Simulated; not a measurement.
In₂O₃: field gradients at two levels of theory

Cell: an entry of the Crystallography Open Database (COD) whose atoms were relaxed with PBE, the cell held.

Space group R-3c:H (No. 167); a = 5.4870, c = 14.5100 Å, γ = 120.00°.

| site | Wyckoff | site symmetry | x | y | z |
| --- | --- | --- | --- | --- | --- |
| In | 12c | 3. | 0.0000 | 0.0000 | 0.8579 |
| O | 18e | .2 | 0.9626 | 0.3333 | 0.0833 |

One atom of each set is listed; the run and its k-mesh use a cell of 10 atoms with edges of 5.78, 5.78, 5.78 Å.

First run. Level of theory: DFT, PBE, plane waves and PAW, scalar-relativistic, 420 eV cutoff, Γ-centred 7×7×7 k-points, Fermi–Dirac smearing 0.02 eV.

```json
{"site": "In", "V_zz (10²¹ V/m²)": "4.81", "η": "0.00"}
{"site": "O", "V_zz (10²¹ V/m²)": "-4.41", "η": "0.56"}
```

Second run. The same atoms and settings, except that the functional is LDA.

Task: Given the first result, estimate the second.

Result: 

```csv
site,V_zz,η,change of V_zz
In,4.81,0.00,0.00
O,-4.39,0.56,+0.02
```

No V_zz moves by more than 0.03. In per cent, |V_zz| changes by 0 on In, -1 on O (all sites that start above 0.5).

For the first run: At this cell the PBE pressure is 8 GPa, so with PBE the cell would grow if it were relaxed. Without spin–orbit coupling (the program notes it for In) the gradients can shift by some per cent, and by up to a factor of two, as the program warns.
For the second run: Without spin–orbit coupling (the program notes it for In) the gradients can shift by some per cent, and by up to a factor of two, as the program warns.

Run times: of two timed runs behind this (inputs of 10 atoms), the shorter took 6.6 s of wall time and the longer 12 s, on 4 threads of Arm Neoverse V2. Launch command: `dft run input.yaml --threads 4 --pin off --max-ram 8192MiB --backend cpu --events-out ev --progress --plain --runs-dir out`. The hosts were shared with other jobs. The program was a development build.
